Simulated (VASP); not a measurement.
Runs of VASP 6.6.1 on LaRu2. It takes space group Fd-3m (No. 227, cubic). Conventional cell: a = 7.710 Å, b = 7.710 Å, c = 7.710 Å, α = 90.00°, β = 90.00°, γ = 90.00°. La (site symmetry -43m) has 12 Ru at 3.20 Å and 4 La at 3.34 Å as nearest neighbours. Around Ru (site symmetry -3m) lie 6 Ru at 2.73 Å. 

```tsv
task	level	cell	cutoff (eV)	smearing	gap on the mesh (eV)	pressure (GPa)	relaxed volume (Å³/atom)
relaxation of cell and atoms	PBE+D3(BJ)	relaxed	600	fermi-dirac 0.05 eV	none	-0.1	18.50
relaxation of cell and atoms	PBEsol+D3	relaxed	600	fermi-dirac 0.05 eV	none	-0.1	17.71
relaxation of cell and atoms	PBE+rVV10	relaxed	600	fermi-dirac 0.05 eV	none	0.0	(b)
relaxation of cell and atoms	PBE+D3	relaxed	600	fermi-dirac 0.05 eV	none	0.0	18.37
single point	PBE	as given	520	gaussian 0.014 eV	none	(a)	-
```

Alike in all rows: potentials or basis VASP PAW PBE potentials, release 64 (La, Ru_pv); no spin polarisation; k mesh 6 × 6 × 6.

Q: Estimate the missing entries.

A: (a) 0.1; (b) 18.88.

Caveats: pairwise dispersion overbinds metals, which lowers pressure and volume (some runs); the PAW data sets were made with another functional, which shifts forces and pressure a little (some runs).

A k mesh can miss the band edges, and the runs leave out spin-orbit coupling on La, Ru.

A gap of «none» marks a metal or a gap under the smearing width.

Time and hardware: 5 timed runs behind this (inputs of 6 atoms) needed 4 to 21 min of wall time each (median 6.7 min), on one MPI rank of AMD EPYC 9R45 (Zen 5). For example: PBE single point, 4 min; PBE+D3(BJ) cell relaxation, 6.3 min; PBE+D3 cell relaxation, 6.7 min; PBEsol+D3 cell relaxation, 7.5 min. Launch command: `mpirun -np 1 vasp_std > vasp.out`. Each time covers all that its run computed. The hosts were shared with other jobs.
